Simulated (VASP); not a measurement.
Li3BrO, 5 atoms in the cell. The structure is cubic, space group Pm-3m (No. 221). Conventional cell: a = 3.953 Å, b = 3.953 Å, c = 3.953 Å, α = 90.00°, β = 90.00°, γ = 90.00°. Li (site symmetry 4/mmm) has 2 O at 1.98 Å as nearest neighbours. Br (site symmetry m-3m) is surrounded by 12 Li at 2.80 Å. Around O (site symmetry m-3m) lie 6 Li at 1.98 Å. 

| Quantity | Value |
| --- | --- |
| Program | VASP 6.6.1 |
| Task | single point |
| Functional | r2SCAN |
| Potentials or basis | VASP PAW PBE potentials, release 64 (Li_sv, Br, O) |
| Cutoff | 520 eV |
| k mesh | 6 × 6 × 6 |
| Occupations | gaussian, width 0.02 eV |
| Spin | no spin polarisation |
| Dipole correction | no |
| Further INCAR settings | ALGO = Normal; EDIFF = 1e-06; NBANDS = 19 |

Potentials or basis: VASP PAW PBE potentials, release 64 (Li_sv, Br, O).

Launch:

```console
$ cat potpaw_PBE.64/Li_sv/POTCAR potpaw_PBE.64/Br/POTCAR potpaw_PBE.64/O/POTCAR > POTCAR
$ cp INCAR.step1 INCAR
$ mpirun -np 1 vasp_std > vasp.out
$ cp INCAR.step2 INCAR
$ mpirun -np 1 vasp_std > vasp.out
```

Hardware: 1 thread of Intel(R) Xeon(R) Platinum 8488C (Sapphire Rapids), on a shared host.

Problem. Estimate the wall time of this run.

Solution. Wall time 68 s on 1 thread of Intel(R) Xeon(R) Platinum 8488C (Sapphire Rapids) (shared host), peak memory 0.18 GiB. Counts: scf iterations 15, k points 20.
